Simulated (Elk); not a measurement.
# ZrC: near-edge spectrum at the C K edge

```xyz
2
Lattice="0.0000 2.3564 2.3564 2.3564 0.0000 2.3564 2.3564 2.3564 0.0000" Properties=species:S:1:pos:R:3 pbc="T T T"
Zr    0.0000    0.0000    0.0000
C     2.3564    2.3564    2.3564
```

Atoms are numbered in the order listed.

The cell is the one relaxed in the Materials Project (mp-2795), not relaxed further here; entries there can be hypothetical.

Computed with DFT, PBE, all-electron APW+lo, Dirac cores, scalar-relativistic bands (Elk 11.2.3 with local patches).

The runs use a Γ-centred 11×11×11 k mesh, Fermi–Dirac smearing of 0.272 eV, R·Kmax = 8 on the mean sphere radius, lmax = 10, no spin polarisation; no run of a second program bears this one out, and levels, gaps and moments can depend on Elk's basis and start.

The C 1s shell is put among the bands by a local orbital, and Im ε is summed over dipole transitions between independent particles: no core hole and no many-body shifts, Lorentzian width 0.27 eV, then smoothed by a Gaussian of σ = 0.45 eV. The mean is that of the xx, yy and zz components. Energies count from the threshold (the core level to the lowest empty state), 265 eV on the Kohn–Sham scale; measured edges lie higher. Heights depend on the basis, and the smearing of the occupations adds weight just under the threshold. Peak positions grow less certain, by 1 to 2 eV, past some 12 eV over an onset, and fine ripples come from the finite k mesh.

Task: Where do the distinct peaks (prominence of 5 units or more within the range shown) of the orientation-averaged spectrum lie (height, with the largest as 100)?

Result: 5.0 eV (78), 10.1 eV (83), 13.9 eV (100).

Task: Tabulate the spectrum, scaled to 100 at the maximum of the mean.

Result: 
```
E − threshold (eV)  mean
              -1.5     5
              -0.8     9
              -0.2    18
               0.4    28
               1.1    35
               1.7    39
               2.3    43
               3.0    48
               3.6    55
               4.3    65
               4.9    78
               5.5    70
               6.2    50
               6.8    47
               7.4    54
               8.1    60
               8.7    68
               9.3    74
              10.0    82
              10.6    80
              11.2    74
              11.9    67
              12.5    67
              13.1    80
              13.8    99
              14.4    88
              15.0    58
              15.7    39
              16.3    37
              16.9    41
              17.6    33
```

Time and hardware: the Elk run behind this (2 atoms in its input) took 52 s on one thread (processor not recorded).
